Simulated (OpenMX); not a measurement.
Something may be wrong with this OpenMX 3.8.5 calculation of ZnNi.

Contents of ZnNi.dat:

```
System.CurrrentDirectory             ./
System.Name                          ZnNi
DATA.PATH                            ./DFT_DATA13
level.of.stdout                      1
level.of.fileout                     1
Species.Number                       2
<Definition.of.Atomic.Species
  Zn  Zn6.0H-s2p2d1          Zn_PBE13H
  Ni  Ni6.0H-s2p2d1          Ni_PBE13H
Definition.of.Atomic.Species>

<Hubbard.U.values
  Zn  1s 0.0 2s 0.0 1p 0.0 2p 0.0 1d 0.0
  Ni  1s 0.0 2s 0.0 1p 0.0 2p 0.0 1d 5.0
Hubbard.U.values>

Atoms.Number                         2
Atoms.SpeciesAndCoordinates.Unit     Ang
<Atoms.SpeciesAndCoordinates
    1  Zn    1.4230604900    1.3228303382    1.6033971060  10.000 10.000  off
    2  Ni    0.0002313512    0.1126873120    0.0150704460   9.000  9.000  ex
Atoms.SpeciesAndCoordinates>

Atoms.UnitVectors.Unit               Ang
<Atoms.UnitVectors
     2.7541809127    0.0000000000    0.0000000000
     0.0000000000    2.7541809127    0.0000000000
     0.0000000000    0.0000000000    3.2140000000
Atoms.UnitVectors>

scf.XcType                           PBE
scf.SpinPolarization                 on
scf.Hubbard.U                        on
scf.Hubbard.Occupation               onsite
scf.ElectronicTemperature            580.226
scf.energycutoff                     500.0
scf.maxIter                          50
scf.EigenvalueSolver                 band
scf.Kgrid                            8 8 6
scf.Mixing.Type                      rmm-diisk
scf.Init.Mixing.Weight               0.01
scf.Min.Mixing.Weight                0.001
scf.Max.Mixing.Weight                0.2
scf.Mixing.History                   40
scf.Mixing.StartPulay                15
scf.criterion                        1.0e-7
scf.dftD                             on
version.dftD                         2
DFTD.IntDirection                    1 1 1
MD.Type                              nomd
```

Potentials or basis: OpenMX 2013 PBE set, Zn6.0H-s2p2d1, Ni6.0H-s2p2d1, grid cutoff 500 Ry.

Command:

```console
$ openmx ZnNi.dat -nt 1 > ZnNi.std
```

ZnNi.std:

```text
*******************************************************
 Welcome to OpenMX   Ver. 3.8.5
 Copyright (C), 2002-2014, T. Ozaki
 OpenMX comes with ABSOLUTELY NO WARRANTY.
 This is free software, and you are welcome to
 redistribute it under the constitution of the GNU-GPL.
*******************************************************

ERROR key=scf.XcType

SpinP_switch should be OFF for this exchange functional.
```

**Question.** How did it end, and where is the flaw?

**Answer.** The input was rejected before any iteration. The input holds a flaw that was put in on purpose: functional word that the program does not know (scf.XcType = PBE; scf.maxIter = 50).
